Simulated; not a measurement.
A surface is cut from this relaxed crystal of Bi$_{4}$Se$_{3}$:

```
Bi Se
1.0
     2.13671    1.23363   13.19212
    -2.13671    1.23363   13.19212
     0.00000   -2.46726   13.19212
Bi Se
4 3
Direct
  0.14450 0.14450 0.14450
  0.85550 0.85550 0.85550
  0.28710 0.28710 0.28710
  0.71290 0.71290 0.71290
  0.41808 0.41808 0.41808
  0.58192 0.58192 0.58192
  0.00000 0.00000 0.00000
```

Miller indices refer to the conventional cell of R-3m (No. 166), a = 4.273 Å, b = 4.273 Å, c = 39.576 Å, α = 90.00°, β = 90.00°, γ = 120.00°.

The (001) slab of 14 planes, 24.0 Å thick with 15 Å of vacuum as cut; outer planes Se (top) and Bi (bottom).

These are results of DFT PBE+D3(BJ), scalar-relativistic, plane waves, PAW, not measurements. Settings: cutoff 420 eV, Γ-centred mesh 9×9×1 on the computed 14-atom cell, Gaussian smearing of 0.10 eV; no spin polarisation. The cell repeats along c with a dipole correction in the vacuum.

With the atoms at the bulk's places:

| Item | Value |
| --- | --- |
| Surface energy (mean of both faces) | 0.30 J/m² |
| Work function | 5.09 eV (top), 4.22 eV (bottom) |
| Dipole of the slab along +c, per cell | -0.0756 e·Å |

Problem. What changes when all atoms relax?

Solution. The energy falls by 0.005 J/m² a face, and the largest move is 0.05 Å.

```yaml
Surface_energy_mean_of_both_faces: 0.30 J/m²
Work_function: 4.96 eV (top), 4.22 eV (bottom)
Dipole_of_the_slab_along_+c_per_cell: -0.0645 e·Å
```

```csv
plane (bottom to top),atoms,"spacing to next, bulk (Å)",relaxed (Å),change (%)
1,Bi,1.755,1.766,+0.6
2,Bi,2.365,2.361,-0.1
3,Se,1.524,1.527,+0.2
4,Bi,1.830,1.820,-0.5
5,Se,1.830,1.838,+0.4
6,Bi,1.524,1.522,-0.1
7,Se,2.365,2.368,+0.1
8,Bi,1.755,1.759,+0.2
9,Bi,2.365,2.365,0.0
10,Se,1.524,1.537,+0.9
11,Bi,1.830,1.812,-1.0
12,Se,1.830,1.887,+3.1
13,Bi,1.524,1.487,-2.4
14,Se,,,
```

Slabs this thin can still miss converged surface energies by a few hundredths of a J/m² and work functions by about a tenth of an eV.

Spin-orbit coupling is left out, which matters for the bands of heavy elements.

γ = (E_slab − N·E_bulk)/2A = 0.588 eV / (2 × 15.82 Å²) = 18.6 meV/Å² = 0.30 J/m², with N = 14 atoms. The top two spacings change in opposite senses (-2.4 and +3.1 %). The faces differ by 0.74 eV because the slab carries a dipole: a dipole layer of p per area A shifts the vacuum level by e·p/(ε0·A) = 180.95 V·Å × 0.0645 e·Å / 15.82 Å² = 0.74 eV.

The cut runs between a Bi₂ bilayer and a Bi₂Se₃ quintuple layer, leaving the strong bonds within both blocks intact, which explains the modest surface energy and the slight relaxation. What holds the blocks together is probably dispersion along with some charge transfer and Bi–Se orbital overlap, which the surface energy alone can't separate.

The lower work function on the Bi face and the sign of the dipole fit electron donation from the bilayer to the more electronegative selenide block. Relaxation is concentrated at the Se face, where the outermost Bi plane moves towards the terminal Se. Having lost its neighbouring bilayer, that Se probably binds more strongly to the Bi beneath it, at the expense of the bonds to the central Se plane. Bringing positively charged Bi closer to the negative outer plane also weakens the surface dipole, in line with the fall in that face's work function from 5.09 to 4.96 eV. The mean surface energy doesn't reveal which of the two faces is the more stable.

Wall-clock times, where recorded: PBE+D3(BJ) single point (2 runs, 7 to 14 atoms), 5.1 to 19 s each; PBE+D3(BJ) relaxation (14 atoms), 56 s; PBE+D3(BJ) cell relaxation (7 atoms), 59 s. They ran on 8 threads of AMD EPYC 7B13 (Zen 3). Launch command: `dft run input.yaml --threads 8 --pin off --max-ram 15360MiB --backend cpu --events-out ev --progress --plain --runs-dir out`. Each time covers all that its run computed. The hosts were shared, and the program was a development build.
